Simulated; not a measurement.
System: NdSiRu, a cell derived from the structure in space group 129 by a strain and random displacements, 6 atoms in the cell.

Theory: r²SCAN, plane waves, PAW datasets (generated soft set 1).

Cutoff 750 eV; k-mesh 3×3×2 Γ-centred; Fermi–Dirac smearing of 0.15 eV; no spin polarisation; no spin–orbit coupling.

```xyz
6
Lattice="4.1902 0.0476 -0.0222 0.0476 4.1703 0.0317 -0.0360 0.0513 6.8436" Properties=species:S:1:pos:R:3:forces:R:3 pbc="T T T" pressure_GPa=1.39
Nd    1.2036    1.6712    0.9891   -0.5260   -0.0610   -0.0896
Nd    3.2127    3.7598    5.4861    0.3189   -0.1911   -0.5794
Si    1.1832    1.5986    4.3281   -1.1260    0.4265    0.7132
Si    3.1998    3.7608    1.9872    0.9409   -0.5872   -0.5187
Ru    3.1686    1.5934    3.1616    1.5310    1.0912    0.0607
Ru    1.1765    3.7264    3.1401   -1.1387   -0.6784    0.4137
```

Forces are in eV/Å.

| Property | Result |
| --- | --- |
| Largest force | 1.881 eV/Å on Ru5 |
| Smearing term TS | 211.3 meV/atom |
| Valence electrons | 68 |
| Irreducible k-points | 10 |
| CPU time | of the order of 90 core-seconds on a shared host |

The stress includes the program's correction for the finite plane-wave basis.

The k-mesh is coarse, so these values belong to this mesh and can lie far from the converged ones. The open f shell is treated without spin here, so this is a model state and not the ground state. With an open f shell the self-consistent state may not be the lowest one.
